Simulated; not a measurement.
A (100) slab of HfS (P-6m2 (No. 187)), 8 planes, outer planes Hf (top) and S (bottom), with 8 atoms (Hf4S4) in a surface cell of A = 11.444 Å², as cut from the bulk:

```
CELL_PARAMETERS angstrom
3.35843 0.00000 0.00000
0.00000 3.40749 0.00000
0.00000 0.00000 24.69494
ATOMIC_POSITIONS crystal
S 0.00000 0.50000 0.30371
Hf 0.50000 0.00000 0.34296
S 0.50000 0.50000 0.42148
Hf 0.00000 0.00000 0.46074
S 0.00000 0.50000 0.53926
Hf 0.50000 0.00000 0.57852
S 0.50000 0.50000 0.65704
Hf 0.00000 0.00000 0.69629
```

These are results of DFT PBEsol, scalar-relativistic, plane waves, PAW, not measurements. Settings: cutoff 420 eV, Γ-centred mesh 10×10×1 on the computed 8-atom cell, Gaussian smearing of 0.10 eV; no spin polarisation. The cell repeats along c with a dipole correction in the vacuum.

Against the same 8 atoms in the bulk, the slab as cut lies 2.569 eV higher and the relaxed slab 2.561 eV higher.

Q: Work out the surface energy before and after relaxation.

A: The slab has two faces, so γ = (E_slab − N·E_bulk)/(2A), the mean of both. As cut: 2.569/(2 × 11.444) = 0.1122 eV/Å², and 1 eV/Å² = 16.02 J/m², so γ = 1.80 J/m². Relaxed: 2.561/(2 × 11.444) = 0.1119 eV/Å² = 1.79 J/m². Relaxation recovers 0.3 % of the cost of cutting.

Q: What is the ideal work of this cut, per area?

A: Griffith's ideal work is 2γ: 3.60 J/m² if the new faces stay rigid, 3.59 J/m² if they relax. Other cuts parallel to this plane can cost less. One thickness was run, 8 planes, so γ can still shift with it.

Wall time of the runs, where recorded: PBEsol cell relaxation (2 atoms), 46 s on one thread of Arm Neoverse V1; PBEsol single point (2 runs, 2 to 8 atoms), 22 s to 2 min each on one thread of virtual AMD Turin (Zen 5); PBEsol relaxation (8 atoms), 5.9 min on one thread of virtual AMD Turin (Zen 5). The times give a sense of scale, and aren't a controlled comparison. The hosts were shared, so the times are rough. The program was a development build.
